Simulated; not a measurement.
TlI, one cell by several methods

```yaml
crystal:
  lattice:
    - [4.19800, 0.00000, 0.00000]
    - [0.00000, 4.19800, 0.00000]
    - [0.00000, 0.00000, 4.19800]
  atoms:
    - { symbol: Tl, position: [0.00000, 0.00000, 0.00000] }
    - { symbol: I, position: [0.50000, 0.50000, 0.50000] }
```

Atom numbers follow the list: Tl1, I2.

The cell is COD entry 9008795, as deposited and not checked against the literature; nothing was relaxed.

No spin–orbit coupling, which matters for the heavy atoms here.

All numbers are computed: DFT, LDA, PAW with the program's default frozen-core files, scalar-relativistic; DFT, LDA, all-electron PAW with datasets made for the crystal, scalar-relativistic; DFT, LDA, all-electron LAPW, scalar-relativistic.

For PAW: a Γ-centred 6×6×6 k mesh, Fermi–Dirac smearing of 0.03 eV, cutoff 420 eV, no spin polarisation; the PAW files were made with PBE, and the program remakes their frozen cores for this functional. The crystal-made all-electron datasets (AE datasets) take a cutoff of 240 eV at this cell. LAPW targets a basis error of 0.5 meV/atom. The runs share mesh, smearing and spin set-up. Plane-wave (PAW) pressures include the program's estimate of the Pulay term.

Stress and pressure are positive in compression.

Levels count from the top of the valence band.

```tsv
quantity	PAW	AE datasets	LAPW
pressure (GPa)	-2.14	-2.13	-2.13
band gap (eV)	1.469	1.468	1.468
highest filled level at Γ (eV)	-1.003	-1.004	-1.004
lowest empty level at Γ (eV)	5.690	5.688	5.688
highest filled level at R (eV)	-1.784	-1.785	-1.785
lowest empty level at R (eV)	1.469	1.468	1.468
highest filled level at X (eV)	-0.103	-0.103	-0.103
lowest empty level at X (eV)	1.711	1.709	1.709
```

Run times: 3 timed runs behind this (inputs of 2 atoms) needed 10 to 29 s of wall time each, on one thread of Arm Neoverse V2. Launch command: `dft run input.yaml --threads 1 --pin off --max-ram 3072MiB --backend cpu --events-out ev --progress --plain --runs-dir out`. The hosts were shared, and the program was a development build.
